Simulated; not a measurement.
# BaO (P6_3/mmc): a series of runs

One crystal, BaO, is run at these levels: HSE06, PBE0; tasks: band structure.

Everything below comes from runs of the program. Logs are shortened: lines on timing, memory, paths and dates and some standing lists are left out, and cuts for length are marked.

### Step 1. The crystal as given

The structure is hexagonal, space group P6_3/mmc (No. 194). Conventional cell: a = 3.819 Å, b = 3.819 Å, c = 6.654 Å, α = 90.00°, β = 90.00°, γ = 120.00°. Ba (site symmetry -6m2) is surrounded by 6 O at 2.76 Å. Around O (site symmetry -3m) lie 6 Ba at 2.76 Å.

The cell comes from a database or a generator and needn't be the stable form of this composition.

### Step 2. Band structure, HSE06

Input file input:

```
crystal:
  lattice:
    - [3.8186334614, 0.0, 0.0]
    - [-1.9093167307, 3.3070335853, 0.0]
    - [0.0, 0.0, 6.65419919]
  atoms:
    - { symbol: Ba, position: [0.6666666667, 0.3333333333, 0.75] }
    - { symbol: Ba, position: [0.3333333333, 0.6666666667, 0.25] }
    - { symbol: O, position: [0.0, 0.0, 0.0] }
    - { symbol: O, position: [0.0, 0.0, 0.5] }
hamiltonian:
  xc: hse06
  pseudopotentials: { kind: paw }
kpoints:
  mp_grid: { grid: [6, 6, 4] }
  band_path:
    path:
      - [[0.0, 0.0, 0.0], [0.5, 0.0, 0.0], [0.3333333333, 0.3333333333, 0.0], [0.0, 0.0, 0.0], [0.0, 0.0, 0.5], [0.5, 0.0, 0.5], [0.3333333333, 0.3333333333, 0.5], [0.0, 0.0, 0.5]]
      - [[0.5, 0.0, 0.5], [0.5, 0.0, 0.0]]
      - [[0.3333333333, 0.3333333333, 0.0], [0.3333333333, 0.3333333333, 0.5]]
    npoints: 4
scf:
  occupations: { method: fermi_dirac, width: 0.05 }
  n_extra_bands: 10
output:
  forces: true
  stress: true
  eigenvalues: true
  fatbands: false
```

Potentials or basis: built-in PAW.

Log:

```text
Warning: output.stress: scf.convergence.dr2_threshold = 1e-7 eV (the SCF's general default) is looser than the 4e-10 eV advised for a printed stress (1e-10 eV for each atom of the cell: 4). What an SCF threshold leaves in a stress goes as its square root, and in the free energy as the threshold itself, and one threshold admits the most on a small cell: of the crystals measured, under no hybrid functional and no lock of the moments, on runs that ended without the residual-converged pass, on stresses that held no estimate of that error, the worst erred by over 100 MPa in a component at 1e-7 eV an atom and by under 5 at 1e-10. Set scf.convergence.dr2_threshold to 4e-10 eV or tighter. The threshold is an SCF's pass mark: one that does not reach it within its budget of iterations ends unconverged, or closes short of it on a stop that the run arms, and scf.convergence.dr2_threshold's page says what that costs each kind of run
Warning: output.stress: scf.exx.energy_threshold = 1e-6 eV is looser than the 4e-8 eV advised for a stress under a hybrid functional (1e-8 eV for each atom of the cell: 4). Every SCF of the exchange loop can meet its threshold on dr2 while the loop round them stops early: no threshold on dr2 bounds what that leaves in the stress. Set scf.exx.energy_threshold to 4e-8 eV or tighter. The threshold is the loop's pass mark: a loop that does not reach it within its budget of cycles ends unconverged, and scf.exx.energy_threshold's page has the law
scf.n_extra_bands = 10 over 16 filled bands (N_el = 32.0): the run solves 26 bands
GPUs: using 1 of 1 available (devices: 1).
Engine: dft, x86_64-unknown-linux-gnu
Pseudopotentials: kind: paw
Pseudopotential: Ba, paw, valence charge 10, recommended cutoff 420 eV (normal), Ba.paw
Pseudopotential: O, paw, valence charge 6, recommended cutoff 420 eV (normal), O.paw
Functional definition: HSE06
  parameter a = 0.25
  parameter omega = 0.11/bohr
  exchange = pbe_x - a*pbe_x_sr(omega) + a*exact_x_sr(omega)
  correlation = pbe_c
device memory: the entry about to start is reckoned to put 0.8 GiB on a device that reports 41.6 GiB free (of which the cap on the GPU budget leaves the run 18.0 GiB)
GPU FFT provider: cuFFT
GPU libraries: cuBLAS 13.8.2, cuFFT 12.4.0, cuSOLVER 12.3.4
Crystal: 4 atoms, lattice volume = 84.032 Å³
Basis set: ecut = 420 eV, 1631 PW (Γ), exchange–correlation on 54×54×90 points (8 copies of the dense FFT grid, shifted against one another)
Bands: 26, of which v1, the nominal top of the filled ones, is band 16 counted from 1 (15 counted from 0)
Symmetry: 24 space group operations
Space group: P63/mmc (ITA 194), of the structure as read, at distance tolerance 4.4e-5 Å
k-points: 21 of 144
Non-local potential: Ba, projectors of the file, l = 0: 3, l = 1: 2, l = 2: 2, l = 3: 2
Non-local potential: O, projectors of the file, l = 0: 2, l = 1: 2, l = 2: 1
PAW form: soft (Blöchl's): semilocal exchange-correlation on the pseudo side does not see the compensation charge
PAW frozen core: Ba, regenerated for the run's functional, and the local potential with it (the file was generated under x = pbe(κ = 0.804, μ = 0.2195149727645171), c = pbe(β = 0.06672455060314922))
PAW frozen core: O, regenerated for the run's functional, and the local potential with it (the file was generated under x = pbe(κ = 0.804, μ = 0.2195149727645171), c = pbe(β = 0.06672455060314922))
[... 42 lines left out ...]
SCF iter   3: F=—  HF=-13048.118194 eV  |F-HF|=—  |Δ(HF+E_count)|=   2.50e-7  Δρ=1.13e-5  dr2=1.94e-7  ethr=2.73e-10  ⟨swp⟩=5.0  Hψ=2185  notcnv=0
SCF iter   4: F=—  HF=-13048.118194 eV  |F-HF|=—  |Δ(HF+E_count)|=   4.35e-8  Δρ=3.40e-6  dr2=6.83e-8  ethr=2.73e-10  ⟨swp⟩=3.0  Hψ=930  notcnv=0
SCF iter   5: F=—  HF=-13048.118192 eV  |F-HF|=—  |Δ(HF+E_count)|=   2.41e-6  Δρ=1.47e-5  dr2=1.62e-7  ethr=3.31e-11  ⟨swp⟩=6.5  Hψ=2290  notcnv=0  defer=15
SCF iter   6: F=-13048.118192 eV  HF=-13048.118192 eV  |F-HF|=4.97e-9  |Δ(HF+E_count)|=   1.78e-7  Δρ=3.13e-6  dr2=6.26e-9  ethr=3.31e-11  ⟨swp⟩=6.2  Hψ=1565  notcnv=0  defer=12
SCF 3 converged in 6 iterations: F = -13048.118192 eV  dr2 = 6.26e-9
  Residual-converged pass: ⟨swp⟩=2.9  Hψ=1103  notcnv=0  max |occ|·‖R‖ = 2.4e-6 eV (tolerance 2.4e-6 eV)  dr2=6.21e-9  dr2_onsite=5.01e-10  max |Δocc| = 6.8e-27
hybrid outer 2: dexx = +4.909e-7 eV, tail = 1.72e-8 eV, Δε = 3.51e-3 eV (about 1.19e-4 eV left of the loop's levels)
device memory: the entry about to start is reckoned to put 0.5 GiB on a device that reports 43.6 GiB free (of which the cap on the GPU budget leaves the run 18.0 GiB)
NSCF: frozen V_eff on 39 k-points, pencils in batches of 32, up to order 116
hybrid SCF converged: 2 outer / 12 inner (+2 warm-up), last move |dexx| = 4.91e-7 eV, tail = 1.72e-8 eV
Stability not checked: this state was not tested for a lower state beside it, because the functional holds exact exchange (a hybrid, or Hartree-Fock), whose exchange loop this test does not read (fock_operator; see scf.lower_state_search)
Free energy (F): -13048.118195 eV
Frozen-core exchange: fock
Harris-Foulkes:  -13048.118195 eV  (|F-HF|=4.97e-9)
Internal energy: -13048.118195 eV  (E = F + TS)
E sigma→0 (E₀):  -13048.118195 eV
Fermi energy:    9.716141 eV
--- Per-component energies (eV) ---
  E_band       = -73.097526
  E_kinetic    = 691.291029
  E_local      = -1120.775361  (includes V_loc(G=0)·N_el)
  E_nonlocal   = 206.918994
  E_hartree    = 403.679285
  E_xc         = -392.158965
  E_vxc        = -372.302378  (∫ρ·V_xc dr)
  E_exx        = -76.499792  (= α·E_x^exact, valence–valence)
  E_paw        = -10795.341601  (= ΣΔE_a)
  E_vpaw       = -132.590568  (= ΣTr[D̂ρ^β])
  E_aug_tail   = 0.004739  (compensation charges beyond the density's cutoff)
  E_ewald      = -1964.886748
  E_core_change = -0.349774  (= ΣΔE_core)
  E_smearing   = -0.000000  (= −TS)
  E_closure    = 0.000001  (closes the sum)
  Σ components = -13048.118195   (vs F -13048.118195, Δ=-1.82e-12)
--- Forces (eV/Å), atoms counted from 1 ---
  atom   1  Ba    -0.00000000    -0.00000000     0.00000000
  atom   2  Ba     0.00000000     0.00000000     0.00000000
  atom   3  O     -0.00000000     0.00000000    -0.00000000
  atom   4  O     -0.00000000     0.00000000     0.00000000
  max |Σ_I F_I| component: 5.78e-19 eV/Å
--- Stress (GPa, compression-positive) ---
       -1.913898       0.000000       0.000000
       -0.000000      -1.913898       0.000000
        0.000000       0.000000      -2.060361
  P = ⅓ Tr σ = -1.9627 GPa (-19.627 kbar)
--- Band table (eV; the first three rows and the last of 21) ---
  k-point 0: bands = ["-19.5856", "-19.3373", "-9.4421", "-8.7399", "-3.0497", "-3.0089", "-2.9952", "-2.9952", "-2.9239", "-2.9239", "5.6453", "6.8099", "6.8099", "6.8651", "6.8651", "7.8198", "12.3082", "13.0021", "13.4003", "14.4729", "14.4729", "15.6505", "15.6505", "16.5295", "16.5295", "18.3093"]
  k-point 1: bands = ["-19.5507", "-19.3753", "-9.3376", "-8.8409", "-3.0547", "-3.0251", "-2.9845", "-2.9845", "-2.9340", "-2.9340", "5.8972", "6.8057", "6.8057", "6.8449", "6.8449", "7.3962", "12.7544", "13.0904", "13.6698", "14.7300", "14.7300", "15.9187", "15.9187", "16.3046", "16.3046", "16.8071"]
  k-point 2: bands = ["-19.4645", "-19.4645", "-9.0875", "-9.0875", "-3.0505", "-3.0505", "-2.9589", "-2.9589", "-2.9589", "-2.9589", "6.5711", "6.5711", "6.8130", "6.8130", "6.8130", "6.8130", "13.1890", "13.1890", "14.7982", "14.7982", "15.3800", "15.3800", "15.3800", "15.3800", "17.1694", "17.1694"]
  k-point 20: bands = ["-19.1983", "-19.1983", "-9.1635", "-9.1635", "-4.3215", "-4.3215", "-3.4597", "-3.4597", "-3.2158", "-3.2158", "5.8951", "5.8951", "6.9332", "6.9332", "7.7314", "7.7314", "13.8480", "13.8480", "14.6555", "14.6555", "16.8068", "16.8068", "17.3441", "17.3441", "18.4060", "18.4060"]
```

Wall time 1.7 min (1 × NVIDIA H100 80GB HBM3 with 2 threads of AMD EPYC 7R13 (Zen 3), shared host); peak memory 3 GiB.

What came out:

| Quantity | Value |
| --- | --- |
| Free energy | -13048.1182 eV |
| Pressure | -2.0 GPa |
| Band gap on the k mesh | 3.79 eV, indirect (least direct gap 3.85 eV) |
| Band gap along the path | 3.79 eV, indirect (least direct gap 3.85 eV) |

Stress tensor (GPa, compression positive):
```
-1.91  0.00  0.00
 0.00 -1.91  0.00
 0.00  0.00 -2.06
```

Levels at the corners of the path, in eV from the valence-band top:
| point | band 14 | band 15 | band 16 | band 17 | band 18 | band 19 |
| --- | --- | --- | --- | --- | --- | --- |
| Γ | -0.95 | -0.95 | 0.00 | 4.49 | 5.18 | 5.58 |
| M | -0.68 | -0.29 | -0.06 | 3.79 | 6.18 | 6.41 |
| K | -0.86 | -0.86 | -0.73 | 5.53 | 5.53 | 7.56 |
| Γ | -0.95 | -0.95 | 0.00 | 4.49 | 5.18 | 5.58 |
| A | -1.01 | -1.01 | -1.01 | 5.37 | 5.37 | 6.98 |
| L | -1.08 | -0.89 | -0.89 | 5.07 | 5.07 | 6.89 |
| H | -0.89 | -0.09 | -0.09 | 6.03 | 6.03 | 6.84 |
| A | -1.01 | -1.01 | -1.01 | 5.37 | 5.37 | 6.98 |
| L | -1.08 | -0.89 | -0.89 | 5.07 | 5.07 | 6.89 |
| M | -0.68 | -0.29 | -0.06 | 3.79 | 6.18 | 6.41 |
| K | -0.86 | -0.86 | -0.73 | 5.53 | 5.53 | 7.56 |
| H | -0.89 | -0.09 | -0.09 | 6.03 | 6.03 | 6.84 |

Caveat: spin-orbit coupling is left out, which moves the levels of the heavy elements; the PAW data sets come from PBE, with cores solved anew for the run's functional, which leaves a small shift of forces and pressure; the thresholds are loose for stress.

### Step 3. Band structure, PBE0

input, as its differences from that of step 2:

```diff
@@ -11,3 +11,3 @@
 hamiltonian:
-  xc: hse06
+  xc: pbe0
   pseudopotentials: { kind: paw }
@@ -29 +29,5 @@
   fatbands: false
+  write_density: true
+  write_potential: true
+  elf: true
+  volumetric_format: npy
```

Potentials or basis: built-in PAW.

It took 85 s on 1 × NVIDIA H100 80GB HBM3 with 2 threads of AMD EPYC 7R13 (Zen 3), shared host; peak memory 2.9 GiB.

It converged, with:

- Free energy: -13046.2317 eV
- Pressure: -2.0 GPa
- Band gap on the k mesh: 4.52 eV, indirect (least direct gap 4.58 eV)
- Band gap along the path: 4.52 eV, indirect (least direct gap 4.58 eV)

Stress tensor (GPa, compression positive):
```
-1.93  0.00  0.00
 0.00 -1.93  0.00
 0.00  0.00 -2.05
```

Levels at the corners of the path, in eV from the valence-band top:
```tsv
point	band 13	band 14	band 15	band 16	band 17	band 18	band 19	band 20
Γ	-1.02	-0.96	-0.96	0.00	5.19	5.93	6.32	7.41
M	-1.19	-0.69	-0.30	-0.06	4.52	6.92	7.17	9.40
K	-0.93	-0.88	-0.88	-0.74	6.27	6.27	8.32	8.82
Γ	-1.02	-0.96	-0.96	0.00	5.19	5.93	6.32	7.41
A	-1.02	-1.02	-1.02	-1.02	6.11	6.11	7.71	7.71
L	-1.10	-1.10	-0.90	-0.90	5.81	5.81	7.64	7.64
H	-0.90	-0.90	-0.09	-0.09	6.77	6.77	7.59	7.59
A	-1.02	-1.02	-1.02	-1.02	6.11	6.11	7.71	7.71
L	-1.10	-1.10	-0.90	-0.90	5.81	5.81	7.64	7.64
M	-1.19	-0.69	-0.30	-0.06	4.52	6.92	7.17	9.40
K	-0.93	-0.88	-0.88	-0.74	6.27	6.27	8.32	8.82
H	-0.90	-0.90	-0.09	-0.09	6.77	6.77	7.59	7.59
```

Caveat: spin-orbit coupling is left out, which moves the levels of the heavy elements; the PAW data sets come from PBE, with cores solved anew for the run's functional, which leaves a small shift of forces and pressure; the thresholds are loose for stress.
